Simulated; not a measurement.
**Relaxing TiGa$_{15}$P$_{16}$**

Method: DFT r2SCAN, scalar-relativistic, plane waves, PAW. Settings: 500 eV cutoff, 2×2×2 k-mesh, shifted by half a step, Gaussian smearing of 0.01 eV, collinear spin.

What was changed: Ti on a Ga site (Wyckoff letter a), charge +0, atoms relaxed at the host's cell.

With moments and this functional the run may sit in a state above the lowest one.

In a supercell of 32 atoms the defect feels its periodic images.

Command:

```bash
dft run input.yaml --threads 8 --pin off --max-ram 20480MiB --backend cpu --events-out ev --progress --plain --runs-dir out
```

Input:

```yaml
crystal:
  lattice:
    - [-5.45162498, 5.45162498, -5.45162498]
    - [5.45162498, -5.45162498, -5.45162498]
    - [-5.45162498, -5.45162498, 5.45162498]
  atoms:
    - { symbol: Ti, position: [0.2365820971, 0.7493000936, 0.000656021], spin: 2.0 }
    - { symbol: Ga, position: [0.0, 0.75, 0.25] }
    - { symbol: Ga, position: [0.75, 0.75, 0.5] }
    - { symbol: Ga, position: [0.5, 0.5, 0.0] }
    - { symbol: Ga, position: [0.5, 0.75, 0.75] }
    - { symbol: Ga, position: [0.25, 0.5, 0.25] }
    - { symbol: Ga, position: [0.0, 0.5, 0.5] }
    - { symbol: Ga, position: [0.75, 0.25, 0.0] }
    - { symbol: Ga, position: [0.75, 0.5, 0.75] }
    - { symbol: Ga, position: [0.5, 0.25, 0.25] }
    - { symbol: Ga, position: [0.25, 0.25, 0.5] }
    - { symbol: Ga, position: [0.0, 0.0, 0.0] }
    - { symbol: Ga, position: [0.0, 0.25, 0.75] }
    - { symbol: Ga, position: [0.75, 0.0, 0.25] }
    - { symbol: Ga, position: [0.5, 0.0, 0.5] }
    - { symbol: Ga, position: [0.25, 0.0, 0.75] }
    - { symbol: P, position: [0.5178045463, 0.0043009846, 0.2552145524] }
    - { symbol: P, position: [0.25, 1.0, 0.5] }
    - { symbol: P, position: [1.0, 1.0, 0.75] }
    - { symbol: P, position: [0.75, 0.75, 0.25] }
    - { symbol: P, position: [0.75, 1.0, 1.0] }
    - { symbol: P, position: [0.5, 0.75, 0.5] }
    - { symbol: P, position: [0.2460630528, 0.7524157185, 0.7511470344] }
    - { symbol: P, position: [0.0, 0.5, 0.25] }
    - { symbol: P, position: [0.9815966263, 0.750689882, 0.9874863193] }
    - { symbol: P, position: [0.75, 0.5, 0.5] }
    - { symbol: P, position: [0.5, 0.5, 0.75] }
    - { symbol: P, position: [0.25, 0.25, 0.25] }
    - { symbol: P, position: [0.254412564, 0.5051023844, 0.0006333924] }
    - { symbol: P, position: [1.0, 0.25, 0.5] }
    - { symbol: P, position: [0.75, 0.25, 0.75] }
    - { symbol: P, position: [0.5, 0.25, 0.0] }
  host:
    lattice:
      - [0.0, 2.72581249, 2.72581249]
      - [2.72581249, 0.0, 2.72581249]
      - [2.72581249, 2.72581249, 0.0]
    atoms:
      - { symbol: Ga, position: [0.0, 0.0, 0.0] }
      - { symbol: P, position: [0.75, 0.75, 0.75] }
basis:
  ecutwfc: 500
  xc_grid: 3
kpoints:
  mp_grid: { grid: [2, 2, 2], shift: [0.5, 0.5, 0.5] }
hamiltonian:
  xc: r2scan
scf:
  occupations: { method: gaussian, width: 0.01 }
output:
  forces: true
  stress: false
  eigenvalues: true
  populations: true
  charged_corrections:
    defect_position: [0.25, 0.75, 0.0]
    epsilon: [[11.3853, 0.0, 0.0], [0.0, 11.3853, 0.0], [0.0, 0.0, 11.3853]]
  write_density: true
  write_potential: true
  elf: true
  volumetric_format: npy
magnetization:
  spin_polarized: true
relax:
  adjacent_minimum: "off"
  f_tol: 0.025
  max_steps: 45
```

F is the free energy.

Steps:

```csv
step,F − F(1) (eV),largest force component (eV/Å)
1,0.0000,1.222
2,-0.2729,0.368
3,-0.3041,0.089
4,-0.3031,0.083
5,-0.3079,0.008
```

Relaxed structure:

```xyz
32
Lattice="-5.4516 5.4516 -5.4516 5.4516 -5.4516 -5.4516 -5.4516 -5.4516 5.4516" Properties=species:S:1:pos:R:3 pbc="T T T"
Ti    2.7310   -2.7299   -5.4516
Ga    2.7288   -5.4587   -2.7232
Ga   -2.7206   -2.7291   -5.4519
Ga   -0.0193    0.0145   -5.4489
Ga   -2.7227   -5.4518   -2.7294
Ga   -0.0187   -2.7261   -2.7095
Ga    0.0292   -5.4373   -0.0040
Ga   -2.7209    2.7225   -5.4522
Ga   -5.4222   -2.7324   -2.7093
Ga   -2.7183   -0.0071   -2.7295
Ga   -2.7208   -2.7293   -0.0002
Ga    0.0295   -0.0214    0.0025
Ga   -2.7184   -5.4517    2.7287
Ga   -5.4705    2.7193   -2.7437
Ga   -5.4709   -0.0212   -0.0039
Ga   -5.4226   -2.7262    2.7081
P    -4.1347    1.3328   -1.3902
P     1.3763   -6.8134   -4.1027
P    -4.0776   -4.0924   -6.8151
P    -1.3638   -1.3658   -6.8154
P    -4.0748   -6.8316   -4.0843
P    -1.3636   -4.0926   -4.0889
P    -1.3070   -6.7915   -1.3895
P     1.3768   -4.0785   -1.3685
P    -6.7578   -4.1196   -4.0628
P    -4.0777   -1.3657   -4.0889
P    -4.0750   -4.0969   -1.3499
P    -1.3662   -1.3622   -1.3499
P     1.3173   -1.3391   -4.0634
P    -6.8180    1.3546   -4.1026
P    -6.8180   -1.3801   -1.3684
P    -1.3668    1.3734   -4.0844
```

The run converged. The run took 9.9 min on 8 threads of Intel(R) Xeon(R) Processor @ 2.50GHz (Skylake/Cascade Lake) (shared host), peak memory 5.8 GiB.